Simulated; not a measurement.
Relax this structure to zero stress and force, keeping its symmetry:

Space group Aea2 (No. 41). a = 6.071 Å, b = 5.924 Å, c = 6.149 Å, α = 90.00°, β = 90.00°, γ = 90.00°
```csv
atom,site,symmetry,x,y,z
S,4a,..2,0.0000,0.5000,0.4962
O,8b,1,0.1415,0.1516,0.1199
```

Level of theory: DFT PBE+D3(BJ), scalar-relativistic, plane waves, PAW.

Settings: cutoff 420 eV, Γ-centred mesh 4×6×6 on the computed 6-atom cell, Gaussian smearing of 0.02 eV; no spin polarisation.

Question: What does it relax to?

Answer: The volume rises by 0.13 Å³/atom to 18.56 Å³/atom, and the energy falls by 0.1 meV/atom. Final structure:
```cif
data_structure
_symmetry_space_group_name_H-M 'Aea2'
_symmetry_Int_Tables_number 41
_cell_length_a 6.0972
_cell_length_b 5.9099
_cell_length_c 6.1805
_cell_angle_alpha 90.000
_cell_angle_beta 90.000
_cell_angle_gamma 90.000
_cell_volume 222.71
loop_
_atom_site_label
_atom_site_type_symbol
_atom_site_symmetry_multiplicity
_atom_site_Wyckoff_symbol
_atom_site_fract_x
_atom_site_fract_y
_atom_site_fract_z
_atom_site_occupancy
S1 S 4 a 0.00000 0.50000 0.49632 1
O1 O 8 b 0.13873 0.15361 0.11984 1
```

Run time: a run of the PBE+D3(BJ) cell relaxation behind this (6 atoms in its input) took 64 s of wall time on one thread of Arm Neoverse V2. Command: `dft run input.yaml --threads 1 --pin off --max-ram 2560MiB --backend cpu --events-out ev --progress --plain --runs-dir out`. The host was shared, so the time is rough. The program was a development build.
